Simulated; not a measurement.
**Response of MoSe2 to small distortions**

```
Mo Se
1.0
     1.64600    0.95032    6.46400
    -1.64600    0.95032    6.46400
     0.00000   -1.90064    6.46400
Mo Se
1 2
Direct
  0.66670 0.66670 0.66670
  0.25037 0.25037 0.25037
  0.41670 0.41670 0.41670
```

Atom numbers follow the list: Mo1, Se2, Se3.

Conventional cell: a = 3.292 Å, b = 3.292 Å, c = 19.392 Å, α = 90.00°, β = 90.00°, γ = 120.00°. Mo (atom 1) is surrounded by 6 Se at 2.49 Å. Around Se (atom 2) lie 3 Mo at 2.49 Å. Se (atom 3) is surrounded by 3 Mo at 2.49 Å.

The cell comes from COD entry 1528933, which wasn't checked; take it as a given geometry.

The calculation used DFT, LDA, all-electron LAPW, scalar-relativistic.

The runs use a Γ-centred 13×13×13 k mesh, Fermi–Dirac smearing of 0.08 eV, basis error target 1 meV/atom, no spin polarisation.

The unchanged cell is at 0.33 GPa.

Semilocal functionals give too small gaps.

x, y and z are the Cartesian axes of the cell as listed; fractional coordinates follow a strain, and an engineering shear is twice the off-diagonal strain component.

Problem. One change gave: energy change +20 meV/atom; stress change (xx, yy, zz, yz, xz, xy) 0.44, 0.43, 0.45, 3.96, 4.01, 2.33 GPa, compression positive; change of the force on Se3 (0.592, 0.447, 0.092) eV/Å; gap on the k mesh 0.88 → 0.86 eV. Which change was it?
A. equal xy, yz and zx engineering shear strains of +1 %
B. equal xy, yz and zx engineering shear strains of -2 %
C. equal xy, yz and zx engineering shear strains of -1 %
D. equal xy, yz and zx engineering shear strains of +3 %
E. equal xy, yz and zx engineering shear strains of -3 %
F. equal xy, yz and zx engineering shear strains of +2 %

Solution. E. For equal xy, yz and zx engineering shear strains of -1 %: energy change +2 meV/atom; stress change (xx, yy, zz, yz, xz, xy) 0.06, 0.04, 0.05, 1.29, 1.31, 0.76 GPa, compression positive; change of the force on Se3 (0.185, 0.144, 0.010) eV/Å; gap on the k mesh 0.88 → 0.88 eV. For equal xy, yz and zx engineering shear strains of +2 %: energy change +8 meV/atom; stress change (xx, yy, zz, yz, xz, xy) 0.15, 0.23, 0.19, -2.52, -2.53, -1.45 GPa, compression positive; change of the force on Se3 (-0.341, -0.273, 0.038) eV/Å; gap on the k mesh 0.88 → 0.87 eV. For equal xy, yz and zx engineering shear strains of -2 %: energy change +9 meV/atom; stress change (xx, yy, zz, yz, xz, xy) 0.20, 0.18, 0.20, 2.61, 2.65, 1.54 GPa, compression positive; change of the force on Se3 (0.382, 0.293, 0.040) eV/Å; gap on the k mesh 0.88 → 0.87 eV. For equal xy, yz and zx engineering shear strains of +1 %: energy change +2 meV/atom; stress change (xx, yy, zz, yz, xz, xy) 0.03, 0.06, 0.05, -1.27, -1.28, -0.74 GPa, compression positive; change of the force on Se3 (-0.175, -0.139, 0.010) eV/Å; gap on the k mesh 0.88 → 0.88 eV. For equal xy, yz and zx engineering shear strains of +3 %: energy change +18 meV/atom; stress change (xx, yy, zz, yz, xz, xy) 0.35, 0.49, 0.43, -3.74, -3.76, -2.14 GPa, compression positive; change of the force on Se3 (-0.498, -0.403, 0.085) eV/Å; gap on the k mesh 0.88 → 0.87 eV.

Cost: 7 timed runs behind this (inputs of 3 atoms) took 4 to 13 min of wall time each (median 13 min), on one thread of Intel Xeon 6975P-C (Granite Rapids) or Intel Xeon Platinum 8488C (Sapphire Rapids). Launch command: `dft run input.yaml --threads 1 --pin off --max-ram 6144MiB --backend cpu --events-out ev --progress --plain --runs-dir out`. The hosts were shared, so the times are rough. The program was a development build.
